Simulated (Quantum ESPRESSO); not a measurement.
A run of Quantum ESPRESSO 7.5 is set up as follows.

The input run.py:

```python
import numpy as np
from ase.calculators.espresso import Espresso, EspressoProfile
from ase.io import read

atoms = read('TaS2.cif')

input_data = {
    'control': {'calculation': 'scf', 'prefix': 'pwscf', 'outdir': './tmp', 'tprnfor': True, 'tstress': True, 'disk_io': 'low'},
    'system': {'ecutwfc': 58.0, 'nbnd': 34, 'input_dft': 'pw86pbe', 'occupations': 'smearing', 'smearing': 'fd', 'degauss': 0.00367493},
    'electrons': {'conv_thr': 1.2e-09, 'electron_maxstep': 120, 'mixing_beta': 0.5},
}
pseudopotentials = {'S': 'S.upf', 'Ta': 'Ta.upf'}
profile = EspressoProfile(command='pw.x', pseudo_dir='pseudo')
dft = Espresso(profile=profile, input_data=input_data, pseudopotentials=pseudopotentials, kpts=(9, 9, 3), koffset=(0, 0, 0))
from ase.calculators.mixing import SumCalculator
from dftd4.ase import DFTD4
d4 = DFTD4(method='pw86pbe')
atoms.calc = SumCalculator([dft, d4])

from ase.optimize import LBFGS
from ase.filters import FrechetCellFilter
done = LBFGS(FrechetCellFilter(atoms), trajectory='opt.traj').run(fmax=0.02, steps=30)
print('converged', done)
print('cell (A)', np.round(atoms.cell.cellpar(), 5))
print(f'energy {atoms.get_potential_energy():.8f} eV')
print('forces (eV/A)')
print(np.round(atoms.get_forces(), 6))
print('stress (eV/A^3, Voigt)')
print(np.round(atoms.get_stress(), 8))
print(f'Fermi level {dft.get_fermi_level():.4f} eV')
print(f'D4 part {d4.get_potential_energy(atoms):.8f} eV')
atoms.write('final.traj')
```

File TaS2.cif:

```cif
data_TaS2
_cell_length_a 3.33852022
_cell_length_b 3.33852022
_cell_length_c 12.55107349
_cell_angle_alpha 90.00000000
_cell_angle_beta 90.00000000
_cell_angle_gamma 120.00000000
_space_group_name_H-M_alt 'P1'
_space_group_name_Hall 'P 1'
_space_group_IT_number 1
loop_
_space_group_symop_operation_xyz
'x,y,z'
loop_
_atom_site_label
_atom_site_type_symbol
_atom_site_symmetry_multiplicity
_atom_site_Wyckoff_symbol
_atom_site_fract_x
_atom_site_fract_y
_atom_site_fract_z
_atom_site_occupancy
Ta1 Ta 1 a 0.0000000000 0.0000000000 0.7500000000 1
Ta2 Ta 1 a 0.0000000000 0.0000000000 0.2500000000 1
S1 S 1 a 0.3333333333 0.6666666667 0.3734672200 1
S2 S 1 a 0.6666666667 0.3333333333 0.8734672200 1
S3 S 1 a 0.6666666667 0.3333333333 0.6265327800 1
S4 S 1 a 0.3333333333 0.6666666667 0.1265327800 1
```

Potentials or basis: PseudoDojo 0.4.1 SR PBE standard.

Launch:

```sh
$ OMP_NUM_THREADS=1 python run.py
```

(1) Estimate the space group after relaxing (to 0.05 Å).

(2) Predict the relaxed volume.

(3) Predict the band gap on the k mesh.

## Answers

(1) P6_3/mmc (No. 194).

(2) 19.56 Å³/atom.

(3) none (metal or under the smearing width).

Caveat: the potentials were made for another functional, which shifts forces and pressure.

The PW86PBE+D4 cell relaxation behind this (6 atoms in its input) took 31 min of wall time on one thread of AMD EPYC 7B13 (Zen 3). The host was shared with other jobs, which can slow a run.
